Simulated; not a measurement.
ErAs, 2 atoms in the cell. The structure is cubic, space group Fm-3m (No. 225). The conventional cell has a = 5.732 Å, b = 5.732 Å, c = 5.732 Å, α = 90.00°, β = 90.00°, γ = 90.00°. Around Er (site symmetry m-3m) lie 6 As at 2.87 Å. As (site symmetry m-3m) has 6 Er at 2.87 Å as nearest neighbours. 

* Program: an electronic-structure code
* Task: relaxation of cell and atoms
* Functional: PBEsol
* Potentials or basis: all-electron LAPW, scalar-relativistic
* Basis error allowed: 0.001 eV/atom
* k mesh: 8 × 8 × 8
* Occupations: fermi-dirac, width 0.05 eV
* Spin: collinear spin, ferromagnetic start
* Starting moments: [3.0, 0.0] μB
* Target pressure: 5 GPa

Potentials or basis: all-electron LAPW, scalar-relativistic.

The run is started by

```console
$ dft run input.yaml --threads 2 --pin off --max-ram 6144MiB --backend cpu --events-out ev --progress --plain --runs-dir out
```

Hardware: 2 threads of AMD EPYC 7R43 64-Core Processor (Zen 3), on a shared host.

Problem. Estimate the wall time of this run.

Solution. Run time: 110 s on 2 threads of AMD EPYC 7R43 64-Core Processor (Zen 3) (shared host), peak memory 0.5 GiB. Counts: scf iterations 62, plane waves 459, k points 29, bands 39, ion steps 5.
